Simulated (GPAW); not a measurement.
**GaP: single point with PBEsol**

Crystal: GaP.

```
Ga P
1.0
     3.84172    0.00000    0.00000
    -1.92086    3.32703    0.00000
     0.00000    0.00000    6.33293
Ga P
2 2
Direct
  0.33333 0.66667 0.00005
  0.66667 0.33333 0.50005
  0.33333 0.66667 0.37395
  0.66667 0.33333 0.87395
```

Measurements of this composition are mostly on another form, of space group No. 216.

```yaml
Program: GPAW 26.7.0
Task: single point
Functional: PBEsol
Potentials_or_basis: PAW data sets generated in the run's folder for this functional
Cutoff: 450 eV
Basis: pw
k_mesh: 7 × 7 × 4
Occupations: fermi-dirac, width 0.05 eV
Spin: no spin polarisation
```

The pressure is 1.5 GPa. The largest force is 0.009 eV/Å and the band gap on the k mesh is 1.32 eV, direct.

Forces on the atoms (eV/Å):
```
Ga   0.000  0.000  0.008
Ga   0.000  0.000  0.008
P    0.000  0.000 -0.009
P    0.000  0.000 -0.008
```

Stress tensor (GPa, compression positive):
```
1.58 0.00 0.00
0.00 1.58 0.00
0.00 0.00 1.45
```

Levels at points of the mesh, in eV from the valence-band top:
```csv
k point,band 4,band 5,band 6,band 7,band 8,band 9,band 10,band 11,band 12,band 13
"(0.00, 0.00, 0.00)",-1.25,-1.25,-0.19,0.00,0.00,1.32,1.82,3.62,3.62,4.00
"(0.00, 0.00, 0.50)",-4.07,-0.71,-0.71,-0.71,-0.71,2.11,2.11,4.39,4.39,4.39
```

Run time: 11 s on 1 thread of Arm Neoverse V2, with other jobs on the host, peak memory 0.16 GiB.

Caveat: the cutoff is short for stress and forces, so pressures can be off by a GPa or more; an odd mesh through Γ misses points on the zone boundary, where band edges often lie.
